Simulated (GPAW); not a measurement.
# Na2S (Fm-3m) in GPAW: a series of runs, part 2 of 2

GPAW 26.7.0.

### Step 3. Band structure, PBE

The input, run.py:

```python
from ase import Atoms
from ase.dft.bandgap import bandgap
from ase.io import write
from ase.units import GPa
from gpaw import GPAW, PW

atoms = Atoms(['S', 'Na', 'Na'],
              cell=[[0.0, 3.2735, 3.2735],
                    [3.2735, 0.0, 3.2735],
                    [3.2735, 3.2735, 0.0]],
              scaled_positions=[[0.0, 0.0, 0.0],
                                [0.75, 0.75, 0.75],
                                [0.25, 0.25, 0.25]],
              pbc=True)

calc = GPAW(mode=PW(800),
            xc='PBE',
            kpts={'size': (7, 7, 7), 'gamma': True},
            occupations={'name': 'fermi-dirac', 'width': 0.05},
            nbands=20,
            convergence={'density': 1e-05, 'energy': 1e-05},
            maxiter=150,
            txt='gpaw.txt')
atoms.calc = calc
energy = atoms.get_potential_energy()
forces = atoms.get_forces()
stress = atoms.get_stress()
calc.write('gs.gpw')
write('result.traj', atoms)
print(f'Energy: {energy:.6f} eV')
print('Forces (eV/A):')
print(forces.round(4))
print('Stress (GPa):', (stress / GPa).round(3))
print('Fermi level:', round(calc.get_fermi_level(), 4), 'eV')
print(f'Gap: {bandgap(calc)[0]:.4f} eV, direct: {bandgap(calc, direct=True)[0]:.4f} eV')

path = atoms.cell.bandpath('GXWKGLUWLK,UX', npoints=60, eps=1e-4)
bs_calc = calc.fixed_density(kpts=path, symmetry='off', nbands=35,
                             convergence={'bands': 'CBM+6.0', 'eigenstates': 1e-6}, txt='bands.txt')
bs = bs_calc.band_structure()
bs.write('bs.json')
print(f'Gap on the path: {bandgap(bs_calc)[0]:.4f} eV')
```

Potentials or basis: GPAW PAW data sets (gpaw-data 1.2.1), pw.

Run with:

```console
$ OMP_NUM_THREADS=1 python run.py
```

gpaw.txt:

```text
__  _  _
 | _ |_)|_||  |
 |__||  | ||/\| - 26.7.0

Input parameters:
  mode=PW(ecut=800.0),
  convergence={'density': 1e-05, 'energy': 1e-05},
  kpts=MonkhorstPack(size=(7, 7, 7), gamma=True),
  maxiter=150,
  nbands=20,
  occupations=Occupations(name='fermi-dirac', width=0.05),
  xc=XC(name='PBE')

Diagonalizing LCAO Hamiltonian
Converting LCAO to pw mode

                      Na

            Na

       S

Atoms  # Å, Bohr magnetons
|   | symbol |        x |        y |        z |    initial magnetic moments |
|---|--------|----------|----------|----------|-----------------------------|
| 0 |      S | 0.000000 | 0.000000 | 0.000000 | ( 0.0000,  0.0000,  0.0000) |
| 1 |     Na | 4.910250 | 4.910250 | 4.910250 | ( 0.0000,  0.0000,  0.0000) |
| 2 |     Na | 1.636750 | 1.636750 | 1.636750 | ( 0.0000,  0.0000,  0.0000) |

Unit cell  # Å
| periodic |        x |        y |        z |  lengths |    angles |
|----------|----------|----------|----------|----------|-----------|
|      yes | 0.000000 | 3.273500 | 3.273500 | 4.629428 | 60.000000 |
|      yes | 3.273500 | 0.000000 | 3.273500 | 4.629428 | 60.000000 |
|      yes | 3.273500 | 3.273500 | 0.000000 | 4.629428 | 60.000000 |

Number of symmetries: 48
Symmetry operations  # r_c * U_cc + t_c -> r_c
|    | kind |            matrix            |
|----|------|------------------------------|
|  0 |  σ   |  1, 0, 0,  1, 0,-1,  1,-1, 0 |
|  1 |  C2  |  1, 0, 0,  1,-1, 0,  1, 0,-1 |
|  2 |  E   |  1, 0, 0,  0, 1, 0,  0, 0, 1 |
|  3 |  σ   |  1, 0, 0,  0, 0, 1,  0, 1, 0 |
|  4 |  C4  |  1, 0,-1,  1, 0, 0,  1,-1, 0 |
|  5 |  S6  |  1, 0,-1,  1,-1, 0,  1, 0, 0 |
|  6 |  σ   |  1, 0,-1,  0, 1,-1,  0, 0,-1 |
|  7 |  C3  |  1, 0,-1,  0, 0,-1,  0, 1,-1 |
|  8 |  S6  |  1,-1, 0,  1, 0, 0,  1, 0,-1 |
|  9 |  C4  |  1,-1, 0,  1, 0,-1,  1, 0, 0 |
| 10 |  C3  |  1,-1, 0,  0,-1, 1,  0,-1, 0 |
| 11 |  σ   |  1,-1, 0,  0,-1, 0,  0,-1, 1 |
| 12 |  σ   |  0, 1, 0,  1, 0, 0,  0, 0, 1 |
| 13 |  C4  |  0, 1, 0,  0, 1,-1, -1, 1, 0 |
| 14 |  C3  |  0, 1, 0,  0, 0, 1,  1, 0, 0 |
| 15 |  S6  |  0, 1, 0, -1, 1, 0,  0, 1,-1 |
| 16 |  C2  |  0, 1,-1,  1, 0,-1,  0, 0,-1 |
| 17 |  σ   |  0, 1,-1,  0, 1, 0, -1, 1, 0 |
| 18 |  S4  |  0, 1,-1,  0, 0,-1,  1, 0,-1 |
| 19 |  C4  |  0, 1,-1, -1, 1, 0,  0, 1, 0 |
| 20 |  C3  |  0, 0, 1,  1, 0, 0,  0, 1, 0 |
| 21 |  σ   |  0, 0, 1,  0, 1, 0,  1, 0, 0 |
| 22 |  S6  |  0, 0, 1,  0,-1, 1, -1, 0, 1 |
| 23 |  C4  |  0, 0, 1, -1, 0, 1,  0,-1, 1 |
| 24 |  S4  |  0, 0,-1,  1, 0,-1,  0, 1,-1 |
| 25 |  C3  |  0, 0,-1,  0, 1,-1,  1, 0,-1 |
| 26 |  C2  |  0, 0,-1,  0,-1, 0, -1, 0, 0 |
| 27 |  S6  |  0, 0,-1, -1, 0, 0,  0,-1, 0 |
| 28 |  S4  |  0,-1, 1,  1,-1, 0,  0,-1, 0 |
| 29 |  C4  |  0,-1, 1,  0, 0, 1, -1, 0, 1 |
| 30 |  C2  |  0,-1, 1,  0,-1, 0,  1,-1, 0 |
| 31 |  σ   |  0,-1, 1, -1, 0, 1,  0, 0, 1 |
| 32 |  C3  |  0,-1, 0,  1,-1, 0,  0,-1, 1 |
| 33 |  S6  |  0,-1, 0,  0, 0,-1, -1, 0, 0 |
| 34 |  S4  |  0,-1, 0,  0,-1, 1,  1,-1, 0 |
| 35 |  C2  |  0,-1, 0, -1, 0, 0,  0, 0,-1 |
| 36 |  C2  | -1, 1, 0,  0, 1, 0,  0, 1,-1 |
| 37 |  S6  | -1, 1, 0,  0, 1,-1,  0, 1, 0 |
| 38 |  S4  | -1, 1, 0, -1, 0, 1, -1, 0, 0 |
| 39 |  C3  | -1, 1, 0, -1, 0, 0, -1, 0, 1 |
| 40 |  S6  | -1, 0, 1,  0, 0, 1,  0,-1, 1 |
| 41 |  C2  | -1, 0, 1,  0,-1, 1,  0, 0, 1 |
| 42 |  C3  | -1, 0, 1, -1, 1, 0, -1, 0, 0 |
| 43 |  S4  | -1, 0, 1, -1, 0, 0, -1, 1, 0 |
| 44 |  C2  | -1, 0, 0,  0, 0,-1,  0,-1, 0 |
| 45 |  i   | -1, 0, 0,  0,-1, 0,  0, 0,-1 |
| 46 |  σ   | -1, 0, 0, -1, 1, 0, -1, 0, 1 |
| 47 |  C2  | -1, 0, 0, -1, 0, 1, -1, 1, 0 |

BZ-sampling:
  Number of BZ points: 343
  Number of IBZ points: 20

  Monkhorst-Pack size: [7, 7, 7]
  Monkhorst-Pack shift: [0, 0, 0]

K-points  # in reciprocal-cell coordinates
|     |                                coordinates |     weight |
|-----|--------------------------------------------|------------|
|   0 | (  0.00000000,   0.00000000,   0.00000000) | 0.00291545 |
|   1 | (  0.14285714,   0.14285714,   0.00000000) | 0.01749271 |
|   2 | (  0.14285714,   0.14285714,   0.14285714) | 0.02332362 |
|   3 | (  0.28571429,   0.14285714,   0.14285714) | 0.03498542 |
|   4 | (  0.28571429,   0.28571429,   0.00000000) | 0.01749271 |
|   5 | (  0.28571429,   0.28571429,   0.14285714) | 0.06997085 |
|   6 | (  0.28571429,   0.28571429,   0.28571429) | 0.02332362 |
|   7 | (  0.42857143,  -0.28571429,  -0.28571429) | 0.03498542 |
|   8 | (  0.42857143,   0.28571429,  -0.42857143) | 0.13994169 |
|   9 | (  0.42857143,   0.28571429,  -0.28571429) | 0.06997085 |
| ... |                                            |            |
|  19 | (  0.42857143,   0.42857143,   0.42857143) | 0.02332362 |

Plane wave coefficients: 3647
Cutoff: 800.0 eV

Spin-components: 1 (collinear spins)
Bands:           20
Projectors:      15
Spin-degeneracy: 2
Datatype:        complex128

Parallelization:
  kpt:    1
  domain: 1
  band:   1

Density:
  Valence electrons: 20.0
  Components: 1
  Grid points: [32 32 32]
  Charge: 0.0  # |e|

Potential:
  Grid points: [32 32 32]

species:
  S:
    name:    Sulfur
    Z:       16.0
    valence: 6
    core:    10
    charge:  0.0  # [|e|]
    compensation charges:
      type: gauss
      rc: 0.24  # [Å]
      lmax: 2
    cutoffs:
      filter: 1.77  # [Å]
      core: 1.66  # [Å]
    projectors
    | kind |    occ | energy [eV] | rcut [Å] |
    |------|--------|-------------|----------|
    |   3s |  2.000 |     -17.254 |    0.974 |
    |   3p |  4.000 |      -7.008 |    0.979 |
    |    s |        |       9.957 |    0.974 |
    |    p |        |      20.203 |    0.979 |
    |    d |        |       0.000 |    0.900 |

    Using partial waves for S as LCAO basis

  Na:
    name:    Sodium
    Z:       11.0
    valence: 7
    core:    4
    charge:  0.0  # [|e|]
    compensation charges:
      type: gauss
      rc: 0.37  # [Å]
      lmax: 2
    cutoffs:
      filter: 2.17  # [Å]
      core: 2.59  # [Å]
    projectors
    | kind |    occ | energy [eV] | rcut [Å] |
    |------|--------|-------------|----------|
    |   3s |  1.000 |      -2.744 |    1.201 |
    |   2p |  6.000 |     -28.672 |    1.217 |
    |   3p |  0.000 |      -0.743 |    1.217 |
    |    s |        |      24.468 |    1.201 |
    |    d |        |       0.000 |    1.238 |

    Using partial waves for Na as LCAO basis

Reference energy: -19694.840893  # eV

eigensolver:
  PPCG
  Converge bands: occupied
  niter=2

density mixing:
  MSR1-Mixer
  Pratt-step length: 0.05
  Maximum mixing coefficient: 0.75
  Old densities: 10
  SVD Regularization: 0.005
  Good broyden scale: 1.0
  Trust region scale: 1.0
  Backstep threshold: 4.0
  History deletion threshold: 6.0
  Fourier metric: weight=20.0, sigma=0.015

occupation numbers:
  Fermi-Dirac:
    width: 0.0500  # eV

poisson solver:
  ecut: 6400.0  # eV

xc functional:
  name: PBE with 2 nearest neighbor stencil

convergence criteria:
- Maximum integral of absolute [dens]ity change: 1e-05 electrons / valence electron
- Maximum [total energy] change in last 3 cyles: 1e-05 eV / valence electron
- Maximum integral of absolute [eigenst]ate change: 4e-08 eV^2 / valence electron
maximum number of iterations: 150

SCF iterations
|iter     | |      energy | eigst |  dens |
|---------|-|-------------|-------|-------|
|iter:   1| |  -10.415287 | -0.55 |       |
|iter:   2| |  -10.316071 | -2.94 | -1.13 |
|iter:   3| |   -9.991067 | -2.15 | -1.17 |
|iter:   4| |   -9.997542 | -3.78 | -1.69 |
|iter:   5| |  -10.000202 | -4.00 | -2.08 |
|iter:   6| |  -10.000298 | -5.55 | -3.10 |
|iter:   7| |  -10.000322c| -6.31 | -3.46 |
|iter:   8| |  -10.000322c| -8.08c| -4.47 |
|iter:   9| |  -10.000322c| -8.39c| -5.07c|

Converged in 9 steps
Energy contributions relative to reference atoms: (reference = -19694.840893)

Energy contributions:
  Kinetic:          12.279987
  Coulomb:         -11.457618
  Zero:              0.050611
  External:          0.000000
  Xc:              -10.873303
  Entropy:          -0.000000
  Spinorbit:         0.000000
  ----------------------------
  Free energy:     -10.000322
  Extrapolated:    -10.000322

dipole moment: (-20.965858, -20.965858, -20.965858)  # |e|*Ang

Fermi level: 1.351
Eigenvalues  # (at kpt = [0.000, 0.000, 0.000])
| band index |      eig [eV] | occ [0-2] |
|------------|---------------|-----------|
|          0 |       -21.971 |     2.000 |
|        ... |               |           |
|          2 |       -21.971 |     2.000 |
|          3 |       -21.918 |     2.000 |
|          4 |       -21.918 |     2.000 |
|          5 |       -21.918 |     2.000 |
|          6 |        -9.875 |     2.000 |
|          7 |         0.267 |     2.000 |
[... 8 lines left out ...]
|         16 |        11.494 |     0.000 |
|         17 |        11.494 |     0.000 |
|        ... |               |           |
|         19 |        13.679 |     0.000 |

Gap: 2.487 eV
Transition (v -> c):
  (s=0, k=0, n=9, [0.00, 0.00, 0.00]) -> (s=0, k=0, n=10, [0.00, 0.00, 0.00])
No difference between direct/indirect transitions

Forces  # eV/Ang
|        x |        y |        z |
|----------|----------|----------|
|  0.00000 | -0.00000 | -0.00000 |  # S    0
| -0.00000 | -0.00000 |  0.00000 |  # Na   1
|  0.00000 |  0.00000 |  0.00000 |  # Na   2

Stress tensor  # eV/Ang^3
|         x |         y |         z |
|-----------|-----------|-----------|
| -0.001549 |  0.000000 |  0.000000 |
|  0.000000 | -0.001549 | -0.000000 |
|  0.000000 | -0.000000 | -0.001549 |

# Writing to gs.gpw (mode='')
```

Wall time 84 s (1 thread of Arm Neoverse V1, shared host); peak memory 0.41 GiB.

What came out:

```
Free energy             : -10.0003 eV
Pressure                : 0.2 GPa
Band gap on the k mesh  : 2.49 eV, direct
Band gap along the path : 2.49 eV, direct
```

Levels at the corners of the path, in eV from the valence-band top:
| point | band 7 | band 8 | band 9 | band 10 | band 11 | band 12 | band 13 | band 14 |
| --- | --- | --- | --- | --- | --- | --- | --- | --- |
| Γ | -10.14 | 0.00 | 0.00 | 0.00 | 2.49 | 7.73 | 7.73 | 7.73 |
| X | -9.82 | -1.46 | -0.45 | -0.45 | 3.85 | 6.00 | 8.45 | 9.77 |
| W | -9.82 | -1.01 | -1.01 | -0.57 | 4.81 | 7.21 | 7.21 | 7.28 |
| K | -9.83 | -1.22 | -0.92 | -0.35 | 4.55 | 6.41 | 7.85 | 8.61 |
| Γ | -10.14 | 0.00 | 0.00 | 0.00 | 2.49 | 7.73 | 7.73 | 7.73 |
| L | -9.90 | -1.63 | -0.13 | -0.13 | 4.79 | 6.45 | 7.14 | 7.14 |
| U | -9.83 | -1.22 | -0.92 | -0.35 | 4.55 | 6.41 | 7.85 | 8.61 |
| W | -9.82 | -1.01 | -1.01 | -0.57 | 4.81 | 7.21 | 7.21 | 7.28 |
| L | -9.90 | -1.63 | -0.13 | -0.13 | 4.79 | 6.45 | 7.14 | 7.14 |
| K | -9.83 | -1.22 | -0.92 | -0.35 | 4.55 | 6.41 | 7.85 | 8.61 |
| U | -9.83 | -1.22 | -0.92 | -0.35 | 4.55 | 6.41 | 7.85 | 8.61 |
| X | -9.82 | -1.46 | -0.45 | -0.45 | 3.85 | 6.00 | 8.45 | 9.77 |

PBE gaps usually lie below the measured ones, often by a third to a half.

### Step 4. Equation of state, PBE

The input, run.py:

```python
from ase import Atoms
from ase.eos import EquationOfState
from ase.io import Trajectory
from ase.units import GPa
from gpaw import GPAW, PW

atoms = Atoms(['S', 'Na', 'Na'],
              cell=[[0.0, 3.2735, 3.2735],
                    [3.2735, 0.0, 3.2735],
                    [3.2735, 3.2735, 0.0]],
              scaled_positions=[[0.0, 0.0, 0.0],
                                [0.75, 0.75, 0.75],
                                [0.25, 0.25, 0.25]],
              pbc=True)

traj = Trajectory('eos.traj', 'w')
volumes, energies = [], []
for x in [0.94, 0.96, 0.98, 1.0, 1.02, 1.04, 1.06]:
    a = atoms.copy()
    a.set_cell(atoms.cell * x**(1 / 3), scale_atoms=True)
    calc = GPAW(mode=PW(800),
                xc='PBE',
                kpts={'size': (7, 7, 7), 'gamma': True},
                occupations={'name': 'fermi-dirac', 'width': 0.05},
                nbands=20,
                convergence={'density': 1e-05, 'energy': 1e-05},
                maxiter=150,
                txt=f'eos-{x:.2f}.txt')
    a.calc = calc
    energies.append(a.get_potential_energy(force_consistent=True))
    volumes.append(a.get_volume())
    p = -a.get_stress()[:3].mean() / GPa
    calc.write(f'eos-{x:.2f}.gpw')
    traj.write(a)
    print(f'{x:.2f} {volumes[-1]:10.4f} A^3 {energies[-1]:14.6f} eV {p:9.3f} GPa', flush=True)

v0, e0, B = EquationOfState(volumes, energies, eos='birchmurnaghan').fit()
print(f'V0 = {v0:.4f} A^3, E0 = {e0:.6f} eV, B0 = {B / GPa:.2f} GPa')
```

Run with:

```console
$ OMP_NUM_THREADS=1 python run.py
```

It took 2.9 min on 1 thread of Arm Neoverse V1, shared host; peak memory 0.36 GiB.

The run converged. Its results:

```
Equilibrium volume                      : 23.60 Å³/atom
Bulk modulus                            : 28 GPa
Pressure derivative of the bulk modulus : 4.3
```

Energy against volume, from the lowest point:
```
volume (Å³/atom)  energy (meV/atom)
          21.982              10.92
          22.450               5.23
          22.918               1.66
          23.385               0.00
          23.853               0.06
          24.321               1.66
          24.789               4.66
```

### Step 5. Summary

| task | level | band path | band points | gap on the mesh (eV) | pressure (GPa) |
| --- | --- | --- | --- | --- | --- |
| band structure | r2SCAN | GXWKGLUWLK,UX | 60 | 3.02 | -0.3 |
| band structure | PBE | GXWKGLUWLK,UX | 60 | 2.49 | 0.2 |
| equation of state | PBE | - | - | - | - |

Alike in all rows: potentials or basis GPAW PAW data sets (gpaw-data 1.2.1), pw; no spin polarisation; cell as given; k mesh 7 × 7 × 7; cutoff (eV) 800; smearing fermi-dirac 0.05 eV.

Caveats: the PAW data sets were made with another functional, which shifts forces and pressure a little (some runs).

Absolute energies hang on the potentials; compare differences alone.
